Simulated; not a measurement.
Does this entry for V₄GeS₈ lie near equilibrium?

The cell is a Materials Project structure (computed, not necessarily an observed phase), taken as it stands.

Space group F222 (No. 22); a = 9.6744, b = 9.6789, c = 9.7235 Å.

| site | Wyckoff | site symmetry | x | y | z |
| --- | --- | --- | --- | --- | --- |
| V | 16k | 1 | 0.3546 | 0.6461 | 0.6483 |
| Ge | 4d | 222 | 0.7500 | 0.7500 | 0.7500 |
| S6 | 16k | 1 | 0.6146 | 0.3853 | 0.3848 |
| S10 | 16k | 1 | 0.1232 | 0.3779 | 0.3818 |

One atom of each set is listed; the run and its k-mesh use a cell of 13 atoms with edges of 6.86, 6.86, 6.84 Å.

Method: Kohn–Sham DFT, PBE, plane waves and PAW (field gradients read without the response of the frozen cores, which leaves them typically 4 to 6 % off), scalar-relativistic, 420 eV cutoff, Γ-centred 5×5×5 k-points, Fermi–Dirac smearing 0.02 eV.

**Question.** Do the atoms and the cell lie near the calculated equilibrium?

**Answer.** Nearly. The largest force is 0.39 eV/Å, on atom 7 (S: 1 Ge at 2.27 Å, 3 V at 2.55–2.60 Å), and the pressure is -0.6 GPa. Relaxing the atoms is still advisable, since electric field gradients respond to shifts of a few hundredths of an ångström.

The run behind this (13 atoms in its input) needed 34 s (wall time) on one thread of Intel Xeon 6975P-C (Granite Rapids), with a peak memory of 0.65 GiB. Launch command: `dft run input.yaml --threads 1 --pin off --max-ram 3072MiB --backend cpu --events-out ev --progress --plain --runs-dir out`. The host was shared, and the program was a development build.
